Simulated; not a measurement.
**NaCN (Imm2), a sublattice moved along a line**

All numbers below come from DFT LDA, scalar-relativistic, plane waves, PAW. Cutoff 420 eV, Γ-centred 8×8×8 k-points, Gaussian smearing of 0.05 eV. No spin polarisation. Energies are free energies at this smearing, counted from the undisturbed cell; pressure is positive in compression.

Zero of the scan (as given, not relaxed at this level; it stands at -3.8 GPa, and it needn't be the usual structure):

```xyz
3
Lattice="-1.8428 2.8052 2.4149 1.8428 -2.8052 2.4149 1.8428 2.8052 -2.4149" Properties=species:S:1:pos:R:3 pbc="T T T"
Na    0.0000    0.0000    0.0551
C     0.0000    2.8052    0.5609
N     1.8428    0.0000    1.7988
```

Every C atom is moved by x along the Cartesian unit vector (-0.695, 0.000, 0.719); the cell and all other atoms stay fixed.

```
  x (Å)  ΔE (meV/cell)
-0.1000          230.4
-0.0750          114.4
-0.0500           38.8
-0.0250            1.5
 0.0000            0.0
 0.0250           32.0
 0.0500           95.1
 0.0750          186.9
 0.0875          242.8
 0.1000          305.0
```

**Question.** Predict the force along x on the moved atoms (eV/Å) at each point.

**Answer.**
| x (Å) | force along x on the moved atoms (eV/Å) |
| --- | --- |
| -0.1000 | 5.48 |
| -0.0750 | 3.82 |
| -0.0500 | 2.24 |
| -0.0250 | 0.76 |
| 0.0000 | -0.63 |
| 0.0250 | -1.92 |
| 0.0500 | -3.11 |
| 0.0750 | -4.21 |
| 0.0875 | -4.73 |
| 0.1000 | -5.22 |

Timing: 10 of the runs behind this (LDA single point; inputs of 3 atoms) took 7.2 to 12 s of wall time each (median 10 s), on one thread (processor not recorded). Launch command: `dft run input.yaml --threads 1 --pin off --max-ram 1228MiB --backend cpu --events-out ev --progress --plain --runs-dir out`. The program was a development build.
